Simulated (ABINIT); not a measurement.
Runs of ABINIT 10.8.3 (patched build) on GaAs. The structure is orthorhombic, space group Pmm2 (No. 25). Conventional cell: a = 2.675 Å, b = 5.269 Å, c = 2.822 Å, α = 90.00°, β = 90.00°, γ = 90.00°. As (site symmetry mm2) is surrounded by 4 As at 2.68 to 2.82 Å and 2 Ga at 2.82 Å. Ga (site symmetry mm2) is surrounded by 4 Ga at 2.68 to 2.82 Å and 2 As at 2.82 Å. Measurements of this composition are mostly on another form, of space group No. 216.

```csv
level,gap on the mesh (eV),pressure (GPa),largest force (eV/Å)
SCAN,none,-3.4,0.13
WC,none,(c),0.07
LDA,none,-5.1,0.10
PBE,none,(a),0.06
r2SCAN,none,-2.3,0.14
BLYP,none,5.7,0.09
revPBE,none,1.2,0.05
AM05,none,-3.8,0.06
PBEsol,none,-3.5,0.07
PW91,none,(b),0.07
RPBE,none,1.7,0.05
```

Alike in all rows: task single point; potentials or basis JTH PAW PBE v2.0; no spin polarisation; cell as given; k mesh 10 × 5 × 9; cutoff (eV) 544; smearing fermi-dirac 0.05 eV.

Q: Fill in the values left out.

A: (a) 0.0; (b) 0.1; (c) -3.1.

Caveats: the PAW data sets were made with another functional, which shifts forces and pressure a little (some runs).

A k mesh can miss the band edges, and the runs leave out spin-orbit coupling on As, Ga.

A gap of «none» marks a metal or a gap under the smearing width.

Time and hardware: 11 timed runs behind this (inputs of 2 atoms) took 55 s to 3.8 min of wall time each (median 62 s), on one thread of Arm Neoverse V1. Among them: LDA single point, 55 s; AM05 single point, 59 s; PW91 single point, 64 s; SCAN single point, 3.8 min. The times give a sense of scale, and aren't a controlled comparison. The hosts were shared, so the times are rough.
